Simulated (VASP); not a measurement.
# LaH3 (Fm-3m) in VASP: a series of runs

The runs below take LaH3 through single point, with LDA.

All numbers are computed with VASP 6.6.1; they aren't measurements. Logs are shortened: lines on timing, memory, paths and dates and some standing lists are left out, and cuts for length are marked.

**1. The crystal as given**

The structure is cubic, space group Fm-3m (No. 225). Conventional cell: a = 5.573 Å, b = 5.573 Å, c = 5.573 Å, α = 90.00°, β = 90.00°, γ = 90.00°. Around La (site symmetry m-3m) lie 8 H at 2.41 Å. H (site symmetry -43m) has 4 La at 2.41 Å and 4 H at 2.41 Å as nearest neighbours. H (site symmetry m-3m) is surrounded by 8 H at 2.41 Å.

The cell comes from a database or a generator and needn't be the stable form of this composition.

**2. Single point, LDA**

INCAR reads:

```
PREC = Accurate
ENCUT = 300
EDIFF = 1E-6
ISMEAR = 0
SIGMA = 0.05
LREAL = F
LASPH = T
NELM = 100
ALGO = Normal
ISIF = 2
LWAVE = F
LCHARG = F
GGA = CA
NBANDS = 15
ADDGRID = F
```

KPOINTS reads:

```
regular mesh
0
Gamma
  6 6 6
```

POSCAR reads:

```
LaH3
1.0
    0.0000000000      2.7864794500      2.7864794500
    2.7864794500      0.0000000000      2.7864794500
    2.7864794500      2.7864794500      0.0000000000
La H
1 3
Direct
    0.0000000000      0.0000000000      0.0000000000
    0.2500000000      0.2500000000      0.2500000000
    0.7500000000      0.7500000000      0.7500000000
    0.5000000000      0.5000000000      0.5000000000
```

Potentials or basis: VASP PAW LDA potentials, release 64 (La, H).

Launch:

```sh
$ cat potpaw_LDA.64/La/POTCAR potpaw_LDA.64/H/POTCAR > POTCAR
$ mpirun -np 1 vasp_std > vasp.out
```

OUTCAR:

```text
PREC = Accurate
   ENCUT = 300
   EDIFF = 1E-6
   ISMEAR = 0
   LREAL = F
   LASPH = T
   NELM = 100
   ISIF = 2
   GGA = CA

 Found     16 irreducible k-points:

 Following reciprocal coordinates:
            Coordinates               Weight
  0.000000  0.000000  0.000000      1.000000
  0.166667  0.000000  0.000000      8.000000
  0.333333  0.000000  0.000000      8.000000
  0.500000  0.000000  0.000000      4.000000
  0.166667  0.166667  0.000000      6.000000
  0.333333  0.166667  0.000000     24.000000
   k-points           NKPTS =     16   k-points in BZ     NKDIM =     16   number of bands    NBANDS=     15
   number of dos      NEDOS =    301   number of ions     NIONS =      4
   total plane-waves  NPLWV =  13824
   dimension x,y,z NGX =    24 NGY =   24 NGZ =   24
   dimension x,y,z NGXF=    48 NGYF=   48 NGZF=   48
   ions per type =               1   3
   NGX,Y,Z   is equivalent  to a cutoff of  10.12, 10.12, 10.12 a.u.
   NGXF,Y,Z  is equivalent  to a cutoff of  20.25, 20.25, 20.25 a.u.
 SYSTEM =  unknown system
   PREC   = accura    normal or accurate (medium, high low for compatibility)
   ISTART =      0    job   : 0-new  1-cont  2-samecut
   ICHARG =      2    charge: 1-file 2-atom 10-const
   ISPIN  =      1    spin polarized calculation?
   LNONCOLLINEAR =      F non collinear calculations
   LSORBIT =      F    spin-orbit coupling
   LASPH  =      T    aspherical Exc in radial PAW
   ENCUT  =  300.0 eV  22.05 Ry    4.70 a.u.   5.57  5.57  5.57*2*pi/ulx,y,z
   NELM   =    100;   NELMIN=  2; NELMDL= -5     # of ELM steps
   EDIFF  = 0.1E-05   stopping-criterion for ELM
   LREAL  =      F    real-space projection
   EDIFFG = 0.1E-04   stopping-criterion for IOM
   NSW    =      0    number of steps for IOM
   IBRION =     -1    ionic relax: 0-MD 1-quasi-New 2-CG
   NFREE  =      0    steps in history (QN), initial steepest desc. (CG)
   ISIF   =      2    stress and relaxation
   ISYM   =      2    0-nonsym 1-usesym 2-fastsym
   POTIM  = 0.5000    time-step for ionic-motion
   TEBEG  =    0.0;   TEEND  =   0.0 temperature during run
   PSTRESS=    0.0 pullay stress
   NELECT =      14.0000    total number of electrons
   NUPDOWN=      -1.0000    fix difference up-down
   EMIN   =  10.00;   EMAX   =-10.00  energy-range for DOS
   EFERMI =   0.00;   METHOD = LEGACY
   ISMEAR =     0;   SIGMA  =   0.05  broadening in eV -4-tet -1-fermi 0-gaus
   EFERMI_NEDOS =   21; number of points for ismear=-14 and -15
   IALGO  =     38    algorithm
   IMIX   =      4    mixing-type and parameters
     AMIX     =   0.40;   BMIX     =  1.00
     AMIX_MAG =   1.60;   BMIX_MAG =  1.00
  volume/ion in A,a.u.               =      10.82        73.00
  Fermi-wavevector in a.u.,A,eV,Ry     =   1.123876  2.123817 17.185477  1.263097
  Thomas-Fermi vector in A             =   2.260545
   LORBIT       =      0    0 simple, 1 ext, 2 COOP (PROOUT), +10 PAW based schemes
   GGA     = CA    functional components
   LHFCALC =     F    Hartree Fock is set to
   AEXX    =    0.0000 exact exchange contribution
   IVDW    =     0    specifies the selected vdW correction
   LEPSILON=     F    determine dielectric tensor
   LRPA    =     F    only Hartree local field effects (RPA)
 non-spin polarized calculation
 Gauss-broadening in eV      SIGMA  =   0.05
  energy-cutoff  :      300.00
  volume of cell :       43.27
 maximum number of plane-waves:       531
 NGX is ok and might be reduce to    24
   NGX = 11   NGY = 11   NGZ = 11

 number of electron      13.9999991 magnetization

 Free energy of the ion-electron system (eV)
  ---------------------------------------------------
  ext. energy  EPLUGINS =         0.00000000
  ---------------------------------------------------
  free energy    TOTEN  =       -18.54240067 eV

  energy without entropy =      -18.54186155  energy(sigma->0) =      -18.54213111

 E-fermi :   7.6231     XC(G=0): -10.2985

 val. band max:        6.9352775470   @ k =   0.1667   0.0000   0.0000
 cond. band min:       7.6637650292   @ k =   0.5000   0.0000   0.0000
 fundamental gap:      0.7284874822
 Fermi energy:         7.6230940517

 k-point     1 :       0.0000    0.0000    0.0000
  band No.  band energies     occupation
      1     -25.6512      2.00000
      2      -8.9301      2.00000
      3      -8.9301      2.00000
      4      -8.9301      2.00000
      5      -0.4518      2.00000
      6       4.6674      2.00000
      7       7.8258      0.00000
      8       7.8258      0.00000
      9       7.8258      0.00000
     10       8.1785      0.00000
     11       8.6881      0.00000
     12       8.6881      0.00000
     13       8.6881      0.00000
     14       9.2666      0.00000
     15       9.2666      0.00000

 k-point     2 :       0.1667    0.0000    0.0000
  band No.  band energies     occupation
      1     -25.6191      2.00000
      2      -9.2670      2.00000
      3      -8.9631      2.00000
      4      -8.9631      2.00000
      5       0.2016      2.00000
      6       3.9069      2.00000
      7       6.9353      2.00000
      8       7.9709      0.00000
      9       7.9709      0.00000
     10       8.6566      0.00000
     11       8.6566      0.00000
     12       8.7158      0.00000
     13       9.2658      0.00000
     14       9.2658      0.00000
     15       9.2705      0.00000

 k-point     3 :       0.3333    0.0000    0.0000
  band No.  band energies     occupation
      1     -25.5538      2.00000
      2      -9.8577      2.00000
      3      -9.0276      2.00000
      4      -9.0276      2.00000
      5       1.3121      2.00000
      6       3.3846      2.00000
      7       5.7984      2.00000
      8       7.8409      0.00000
      9       7.8409      0.00000
     10       8.7184      0.00000
     11       8.7184      0.00000
     12       9.1144      0.00000
     13       9.1932      0.00000
     14       9.1932      0.00000
     15       9.2778      0.00000

 k-point     4 :       0.5000    0.0000    0.0000
  band No.  band energies     occupation
      1     -25.5206      2.00000
      2     -10.1228      2.00000
      3      -9.0593      2.00000
      4      -9.0593      2.00000
      5       1.5681      2.00000
      6       3.6149      2.00000
      7       5.4916      2.00000
      8       7.6638      0.25000
      9       7.6638      0.25000
     10       8.7638      0.00000
     11       8.7639      0.00000
     12       9.1631      0.00000
     13       9.1631      0.00000
     14       9.1658      0.00000
     15       9.2815      0.00000

 k-point     5 :       0.1667    0.1667    0.0000
  band No.  band energies     occupation
      1     -25.6084      2.00000
      2      -9.2732      2.00000
      3      -9.0234      2.00000
      4      -9.0234      2.00000
      5       0.4180      2.00000
      6       3.6296      2.00000
      7       6.4104      2.00000
      8       8.1529      0.00000
      9       8.1529      0.00000
     10       8.6415      0.00000
     11       8.8257      0.00000
     12       8.8257      0.00000
     13       9.1024      0.00000
     14       9.4675      0.00000
     15       9.4678      0.00000

 k-point     6 :       0.3333    0.1667    0.0000
  band No.  band energies     occupation
      1     -25.5543      2.00000
      2      -9.6989      2.00000
      3      -9.1209      2.00000
      4      -9.1009      2.00000
      5       1.4625      2.00000
      6       3.0539      2.00000
      7       5.1122      2.00000
      8       8.2751      0.00000
      9       8.5323      0.00000
     10       8.7271      0.00000
     11       8.8509      0.00000
     12       9.0451      0.00000
     13       9.0758      0.00000
     14       9.3047      0.00000
     15       9.5731      0.00000

 [... further k-points ...]

------------------------ aborting loop because EDIFF is reached ----------------------------------------

  FORCE on cell =-STRESS in cart. coord.  units (eV):
  Direction    XX          YY          ZZ          XY          YZ          ZX
  --------------------------------------------------------------------------------------
  -------------------------------------------------------------------------------------
  Total       -1.6736948     -1.6736948     -1.6736948      0.0000000     -0.0000000      0.0000000
  in kB      -61.9711173    -61.9711173    -61.9711173      0.0000000     -0.0000000      0.0000000
  external PRESSURE =     -61.9711173 kB  Pullay stress =       0.0000000 kB

 VOLUME and BASIS-vectors are now :
 -----------------------------------------------------------------------------
  energy-cutoff  :      300.00
  volume of cell :       43.27
      direct lattice vectors                 reciprocal lattice vectors
     0.000000000  2.786479450  2.786479450    -0.179437892  0.179437892  0.179437892
     2.786479450  0.000000000  2.786479450     0.179437892 -0.179437892  0.179437892
     2.786479450  2.786479450  0.000000000     0.179437892  0.179437892 -0.179437892

 POSITION                                       TOTAL-FORCE (eV/Angst)
 -----------------------------------------------------------------------------------
      0.00000      0.00000      0.00000        -0.000000     -0.000000     -0.000000
      1.39324      1.39324      1.39324         0.000000      0.000000      0.000000
      4.17972      4.17972      4.17972         0.000000      0.000000     -0.000000
      2.78648      2.78648      2.78648        -0.000000     -0.000000     -0.000000
 -----------------------------------------------------------------------------------
    total drift:                               -0.000000     -0.000000     -0.000000

  FREE ENERGIE OF THE ION-ELECTRON SYSTEM (eV)
  ---------------------------------------------------
  free  energy   TOTEN  =       -18.5424006656 eV

  energy  without entropy=      -18.5418615528  energy(sigma->0) =      -18.54213111
```

It used 3.7 s of CPU time on 1 thread of Intel(R) Xeon(R) Platinum 8488C (Sapphire Rapids) (shared host), which was overloaded at the time.

These settings aren't checked as converged: the numbers below hold their error.

Results:

| Item | Value |
| --- | --- |
| Free energy | -18.5424 eV |
| Pressure | -6.2 GPa |
| Band gap on the k mesh | none (metal or under the smearing width) |

Caveat: the cutoff is under 1.25 times the usual one of these potentials, so pressure, stress and relaxed cells hold a basis-set (Pulay) error.

**3. Single point, LDA**

INCAR is that of step 2.

KPOINTS is that of step 2.

POSCAR reads:

```
LaH3
1.0
    0.0000000000      2.7864794500      2.7864794500
    2.7864794500      0.0000000000      2.7864794500
    2.7864794500      2.7864794500      0.0000000000
La H
1 3
Direct
    0.0010720000     -0.0024160000     -0.0049440000
    0.2532360000      0.2274950000      0.2357170000
    0.7573300000      0.7385030000      0.7643790000
    0.4948670000      0.5128930000      0.4979460000
```

Potentials or basis: VASP PAW LDA potentials, release 64 (La, H).

Launch:

```sh
$ cat potpaw_LDA.64/La/POTCAR potpaw_LDA.64/H/POTCAR > POTCAR
$ mpirun -np 1 vasp_std > vasp.out
```

Wall time 21 s (1 thread of Intel Xeon Platinum 8488C (Sapphire Rapids), shared host); peak memory 0.16 GiB.

These settings aren't checked as converged: the numbers below hold their error.

What came out:

```yaml
Free_energy: -18.5149 eV
Pressure: -6.0 GPa
Largest_force: 0.340 eV/Å
Band_gap_on_the_k_mesh: none (metal or under the smearing width)
```

Caveat: the cutoff is under 1.25 times the usual one of these potentials, so pressure, stress and relaxed cells hold a basis-set (Pulay) error.

**4. Single point, LDA**

Edit INCAR of step 3 so:

```diff
@@ -1,3 +1,3 @@
 PREC = Accurate
-ENCUT = 300
+ENCUT = 700
 EDIFF = 1E-6
```

KPOINTS reads:

```
regular mesh
0
Gamma
  4 4 4
```

POSCAR reads:

```
LaH3
1.0
    0.0000000000      2.7864794500      2.7864794500
    2.7864794500      0.0000000000      2.7864794500
    2.7864794500      2.7864794500      0.0000000000
La H
1 3
Direct
    0.0000000000      0.0000000000      0.0000000000
    0.2500000000      0.2500000000      0.2500000000
    0.7500000000      0.7500000000      0.7500000000
    0.5000000000      0.5000000000      0.5000000000
```

Potentials or basis: VASP PAW LDA potentials, release 64 (La, H).

Launch:

```sh
$ cat potpaw_LDA.64/La/POTCAR potpaw_LDA.64/H/POTCAR > POTCAR
$ mpirun -np 1 vasp_std > vasp.out
```

OUTCAR:

```text
PREC = Accurate
   ENCUT = 700
   EDIFF = 1E-6
   ISMEAR = 0
   LREAL = F
   LASPH = T
   NELM = 100
   ISIF = 2
   GGA = CA

 Found      8 irreducible k-points:

 Following reciprocal coordinates:
            Coordinates               Weight
  0.000000  0.000000  0.000000      1.000000
  0.250000  0.000000  0.000000      8.000000
  0.500000  0.000000  0.000000      4.000000
  0.250000  0.250000  0.000000      6.000000
  0.500000  0.250000  0.000000     24.000000
 -0.250000  0.250000  0.000000     12.000000
   k-points           NKPTS =      8   k-points in BZ     NKDIM =      8   number of bands    NBANDS=     15
   number of dos      NEDOS =    301   number of ions     NIONS =      4
   total plane-waves  NPLWV =  46656
   dimension x,y,z NGX =    36 NGY =   36 NGZ =   36
   dimension x,y,z NGXF=    72 NGYF=   72 NGZF=   72
   ions per type =               1   3
   NGX,Y,Z   is equivalent  to a cutoff of  15.19, 15.19, 15.19 a.u.
   NGXF,Y,Z  is equivalent  to a cutoff of  30.37, 30.37, 30.37 a.u.
 SYSTEM =  unknown system
   PREC   = accura    normal or accurate (medium, high low for compatibility)
   ISTART =      0    job   : 0-new  1-cont  2-samecut
   ICHARG =      2    charge: 1-file 2-atom 10-const
   ISPIN  =      1    spin polarized calculation?
   LNONCOLLINEAR =      F non collinear calculations
[... 75 lines left out ...]
     13       8.7020      0.00000
     14       9.2841      0.00000
[... 77 lines left out ...]
      2      -9.7998      2.00000
      3      -9.4161      2.00000
      4      -9.0583      2.00000
      5       2.2142      2.00000
      6       3.1767      2.00000
      7       4.1297      2.00000
      8       8.2950      0.00000
      9       8.5515      0.00000
     10       8.6804      0.00000
     11       8.9766      0.00000
     12       9.1207      0.00000
     13       9.1313      0.00000
     14       9.1997      0.00000
     15       9.6215      0.00000

 [... further k-points ...]

------------------------ aborting loop because EDIFF is reached ----------------------------------------

  FORCE on cell =-STRESS in cart. coord.  units (eV):
  Direction    XX          YY          ZZ          XY          YZ          ZX
  --------------------------------------------------------------------------------------
  -------------------------------------------------------------------------------------
  Total       -1.0205508     -1.0205508     -1.0205508     -0.0000000     -0.0000000      0.0000000
  in kB      -37.7874586    -37.7874586    -37.7874586     -0.0000000     -0.0000000      0.0000000
  external PRESSURE =     -37.7874586 kB  Pullay stress =       0.0000000 kB

 VOLUME and BASIS-vectors are now :
 -----------------------------------------------------------------------------
  energy-cutoff  :      700.00
  volume of cell :       43.27
      direct lattice vectors                 reciprocal lattice vectors
     0.000000000  2.786479450  2.786479450    -0.179437892  0.179437892  0.179437892
     2.786479450  0.000000000  2.786479450     0.179437892 -0.179437892  0.179437892
     2.786479450  2.786479450  0.000000000     0.179437892  0.179437892 -0.179437892

 POSITION                                       TOTAL-FORCE (eV/Angst)
 -----------------------------------------------------------------------------------
      0.00000      0.00000      0.00000        -0.000000      0.000000      0.000000
      1.39324      1.39324      1.39324         0.000000      0.000000     -0.000000
      4.17972      4.17972      4.17972        -0.000000     -0.000000     -0.000000
      2.78648      2.78648      2.78648        -0.000000      0.000000      0.000000
 -----------------------------------------------------------------------------------
    total drift:                               -0.000000      0.000000      0.000000

  FREE ENERGIE OF THE ION-ELECTRON SYSTEM (eV)
  ---------------------------------------------------
  free  energy   TOTEN  =       -18.5388014408 eV

  energy  without entropy=      -18.5369819354  energy(sigma->0) =      -18.53789169
```

stdout:

```text
POSCAR found type information on POSCAR LaH
 POSCAR found :  2 types and       4 ions
 scaLAPACK will be used
 LDA part: xc-table for (Slater(with rela. corr.)+CA(PZ))
 , standard interpolation
 POSCAR, INCAR and KPOINTS ok, starting setup
 FFT: planning ... GRIDC
 FFT: planning ... GRID_SOFT
 FFT: planning ... GRID
 WAVECAR not read
 entering main loop
```

Wall time 13 s (1 thread of Intel Xeon Platinum 8488C (Sapphire Rapids), shared host); peak memory 0.17 GiB.

The run converged, but some of its settings lie outside the range that counts as converged, so its numbers aren't taken as properties of the crystal.

Results:

* Free energy: -18.5388 eV
* Pressure: -3.8 GPa
* Band gap on the k mesh: none (metal or under the smearing width)

Caveat: the k mesh is coarse (spacing up to 0.49 Å⁻¹), so the values aren't converged.

**5. Single point, LDA**

INCAR is that of step 4.

KPOINTS is that of step 4.

POSCAR reads:

```
LaH3
1.0
    0.0000000000      2.7864794500      2.7864794500
    2.7864794500      0.0000000000      2.7864794500
    2.7864794500      2.7864794500      0.0000000000
La H
1 3
Direct
    0.0010720000     -0.0024160000     -0.0049440000
    0.2532360000      0.2274950000      0.2357170000
    0.7573300000      0.7385030000      0.7643790000
    0.4948670000      0.5128930000      0.4979460000
```

Launch:

```sh
$ cat potpaw_LDA.64/La/POTCAR potpaw_LDA.64/H/POTCAR > POTCAR
$ mpirun -np 1 vasp_std > vasp.out
```

Wall time 35 s (1 thread of Intel Xeon Platinum 8488C (Sapphire Rapids), shared host); peak memory 0.2 GiB.

The run converged, but some of its settings lie outside the range that counts as converged, so its numbers aren't taken as properties of the crystal.

Results:

| Property | Result |
| --- | --- |
| Free energy | -18.5108 eV |
| Pressure | -3.6 GPa |
| Largest force | 0.338 eV/Å |
| Band gap on the k mesh | none (metal or under the smearing width) |

Caveat: the k mesh is coarse (spacing up to 0.49 Å⁻¹), so the values aren't converged.

**6. Single point, LDA**

Edit INCAR of step 5 so:

```diff
@@ -1,3 +1,3 @@
 PREC = Accurate
-ENCUT = 700
+ENCUT = 450
 EDIFF = 1E-6
```

KPOINTS reads:

```
regular mesh
0
Gamma
  5 5 5
```

POSCAR reads:

```
LaH3
1.0
    0.0000000000      2.7864794500      2.7864794500
    2.7864794500      0.0000000000      2.7864794500
    2.7864794500      2.7864794500      0.0000000000
La H
1 3
Direct
    0.0000000000      0.0000000000      0.0000000000
    0.2500000000      0.2500000000      0.2500000000
    0.7500000000      0.7500000000      0.7500000000
    0.5000000000      0.5000000000      0.5000000000
```

Potentials or basis: VASP PAW LDA potentials, release 64 (La, H).

Launch:

```sh
$ cat potpaw_LDA.64/La/POTCAR potpaw_LDA.64/H/POTCAR > POTCAR
$ mpirun -np 1 vasp_std > vasp.out
```

It used 4.7 s of CPU time on 1 thread of Intel(R) Xeon(R) Platinum 8488C (Sapphire Rapids) (shared host), which was overloaded at the time.

The run converged, but some of its settings lie outside the range that counts as converged, so its numbers aren't taken as properties of the crystal.

Results:

| Quantity | Value |
| --- | --- |
| Free energy | -18.5677 eV |
| Pressure | -4.9 GPa |
| Band gap on the k mesh | none (metal or under the smearing width) |

Caveat: the k mesh is coarse (spacing up to 0.39 Å⁻¹), so the values aren't converged.

**7. For comparison**

An earlier run on the cell as given: functional PBE; potentials or basis VASP PAW PBE potentials, release 64 (La, H); cutoff 520 eV; k mesh 8 × 8 × 8; occupations fermi-dirac, width 0.05 eV; no spin polarisation.

- Pressure: -0.4 GPa
- Band gap on the k mesh: none (metal or under the smearing width)
